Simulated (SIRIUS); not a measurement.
AgO under changes of volume

One of the cells (14.242 Å³/atom); the others are scaled copies at fixed shape and fractional positions:

```xyz
2
Lattice="0.0000 2.4239 2.4239 2.4239 0.0000 2.4239 2.4239 2.4239 0.0000" Properties=species:S:1:pos:R:3 pbc="T T T"
Ag    0.0000    0.0000    0.0000
O     3.6359    3.6359    3.6359
```

```yaml
Program: SIRIUS 7.10.0
Functional: PBE
Potentials_or_basis: PseudoDojo 0.4.1 PBE standard (scalar relativistic)
Cutoff: 1152 eV
Density_cutoff: 4606 eV
k_mesh: 10 × 10 × 10
Occupations: fermi-dirac, width 0.05 eV
Spin: no spin polarisation
```

```csv
volume (Å³/atom),energy over the lowest point (meV/atom),pressure (GPa)
13.125,?,?
13.404,145.43,25.7
13.683,104.18,21.7
14.242,41.18,14.7
14.521,18.14,11.8
14.800,0.00,9.1
```

Task: What does the run at 13.125 Å³/atom give?

Result: Energy over the lowest point 194.16 meV/atom; pressure 30.3 GPa.

Worked out: A Birch-Murnaghan fit of order 3 (a polynomial in V^(-2/3)) to the other rows has no minimum within the range. It gives 194.22 meV/atom at 13.125 Å³/atom, against the run's 194.16, and -dE/dV = 30.4 GPa, against 30.3.

Energies are extrapolated to zero smearing.

Caveats: an odd number of electrons without spin polarisation forces a metal; a magnetic or distorted state may lie lower.

Time and hardware: 6 timed runs behind this (PBE single point; inputs of 2 atoms) needed 43 to 58 s of wall time each (median 44 s), on one thread of Arm Neoverse V2. The hosts were shared with other jobs.
